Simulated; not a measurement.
Notes on K2MoO4

```yaml
crystal:
  lattice:
    - [0.00000, 6.02800, 0.00000]
    - [6.12019, -3.01400, 0.00000]
    - [3.24513, 0.00000, -6.73085]
  atoms:
    - { symbol: Mo, position: [0.17558, 0.35116, 0.77329] }
    - { symbol: Mo, position: [0.82442, 0.64884, 0.22671] }
    - { symbol: K, position: [0.84530, 0.69060, 0.74500] }
    - { symbol: K, position: [0.15470, 0.30940, 0.25500] }
    - { symbol: K, position: [0.50940, 0.01880, 0.76480] }
    - { symbol: K, position: [0.49060, 0.98120, 0.23520] }
    - { symbol: O, position: [0.33330, 0.66660, 0.61760] }
    - { symbol: O, position: [0.66670, 0.33340, 0.38240] }
    - { symbol: O, position: [0.08780, 0.17560, 0.63820] }
    - { symbol: O, position: [0.91220, 0.82440, 0.36180] }
    - { symbol: O, position: [0.37640, 0.28600, 0.92150] }
    - { symbol: O, position: [0.09040, 0.71400, 0.07850] }
    - { symbol: O, position: [0.62360, 0.71400, 0.07850] }
    - { symbol: O, position: [0.90960, 0.28600, 0.92150] }
```

The numbers come from plane-wave PAW DFT: PBE, no spin polarisation, 420 eV, 5×5×4 Γ-centred k points, fermi-dirac occupations (width 0.1 eV). Nothing was relaxed.

Question: Where is the largest force?

Answer: The largest is on O12 (and as large on other atoms): 2.30 eV/Å, components (-0.07, 1.88, 1.33). It makes 179° with the line to a nearest neighbour, Mo2 at 1.73 Å, pointing away from it.

Question: Is the cell too large or too small?

Answer: The pressure is 6.7 GPa (compression positive), so with the atoms held at these fractions the cell would first expand; the forces are large, so a full relaxation may end otherwise. The principal stresses 4.8, 6.8, 8.5 GPa differ, so its shape would change too.

Question: Is it stable against the elements?

Answer: -2.12 eV an atom against the elements' usual phases (free molecules for gases, crystals otherwise, with no correction for O₂ or N₂), so it is bound against them; other compounds may still compete. Relaxing would lower it.

Question: Which orbitals make up the band edges?

Answer: Within 0.7 eV of the edges, the states project mainly on O p (97 %) below the gap and on Mo d (53 %) and O p (38 %) above it.

Question: What do density and ELF say about some of the short contacts?

Answer: Mo–O at 1.73 Å: least valence density 1.69 e/Å³ and ELF 0.37 there. K–O at 2.61 Å: least valence density 0.15 e/Å³ and ELF 0.04 there, a closed-shell (ionic or weak) contact. These are pseudo-fields; inside the PAW spheres they differ from the all-electron ones.

Question: What is the band gap?

Answer: The gap is 4.61 eV, indirect (the least direct gap found is 4.73 eV).

Origin: a database entry at a rescaled volume. Caveats: forces this large suggest misplaced atoms in the database entry; atoms or cell far from equilibrium.

Cost: the run behind this (14 atoms in its input) took 74 s (wall time) on one thread (processor not recorded). The program was a development build.
